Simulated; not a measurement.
MgF2 (Pa-3) from a database structure, relaxed with r2SCAN: it is cubic, Pa-3 (No. 205); conventional cell a = 4.935 Å, 10.02 Å³ an atom. Around Mg lie 6 F at 2.02 Å; around F lie 3 Mg at 2.02 Å. The primitive cell holds 12 atoms in 120.20 Å³. (Simulation; spin polarisation is off.)

Computed values: HSE06 (4×4×4) gives a least gap of 9.40 eV, direct. In PBE's bands the lowest conduction level rises by 0.030 eV from Γ to the point 0.0637 1/Å along Γ–X; the direct gap at Γ is 7.08 eV. PBEsol's static dielectric constant, on its own cell, is 9.8. r2SCAN's ε∞ is 2.05.

Problem. What is the density?

Solution. The cell holds 4 Mg, 8 F: M = 4×24.305 + 8×18.998 = 249.20 u in V = 120.20 Å³. ρ = 1.66054 × M/V = 1.66054 × 249.20/120.20 = 3.443 g/cm³, for the static r2SCAN lattice.

Problem. At what wavelength does absorption set in by HSE06, excitons left aside?

Solution. λ = 1239.84 eV nm/E: 132 nm for the least gap. That lies in the ultraviolet, so by this gap the crystal is transparent to visible light.

Problem. Estimate the electron mass at Γ from the rise of PBE's conduction level.

Solution. A parabola gives m*/mₑ = (ħ²/2mₑ) k²/ΔE = 3.810 × 0.0637²/0.030 = 0.515. The band flattens away from Γ; with E(1 + E/E_g) = ħ²k²/2m* the mass at the edge is 0.515/(1 + 0.030/7.08) = 0.513 (1/E_g is only a rough value for the bending). It is PBE's mass, and a gap that is too small makes it too light.

Problem. With that mass, what binding energy and radius does a hydrogenic donor have?

Solution. E_D = 13.606 eV × m*/ε⁰² = 13.606 × 0.513/9.8² = 73 meV; a_D = 0.529 Å × ε⁰/m* = 10 Å. That is 2.0 lattice constants, too small for the model, so the numbers are a rough scale.

Problem. What refractive index and reflectivity at normal incidence follow, below the gap and above the phonons?

Solution. n = √2.05 = 1.432; R = ((n − 1)/(n + 1))² = (0.432/2.432)² = 3.2 % a face.

Problem. As a gate dielectric 2 nm thick, what equivalent oxide thickness and capacitance would it have, with 3.9 for amorphous SiO₂?

Solution. EOT = t × 3.9/κ = 2 × 3.9/9.8 = 0.80 nm; C/A = ε₀κ/t = 8.854 × 9.8/2 = 43.4 fF/µm². This takes the ideal crystal's mean κ, without interface layers.

Where an edge lies off the special points, it is a point of the mesh or the k point where a search put PBE's edge or least direct gap, reused for the other functionals, whose own edges may lie a little apart.

The meshes of the hybrids are coarse, so their gaps aren't converged to the digits shown.

For a response run the program warns that the ground state's bands aren't all converged, so ε∞ carries an extra error.

Cost: 7 timed runs behind this took 16 to 64 s of wall time each (median 24 s), on one NVIDIA H100 GPU, with 2 threads of AMD EPYC 7R13 (Zen 3). Among them: PBE band structure (12 atoms), 16 s; PBE relaxation (12 atoms), 17 s; r2SCAN relaxation (12 atoms), 23 s; PBEsol relaxation (12 atoms), 28 s; HSE06 single point (12 atoms), 57 s; PBEsol phonon run, 64 s. Each time covers all that its run computed. The hosts were shared, and the program was a development build.
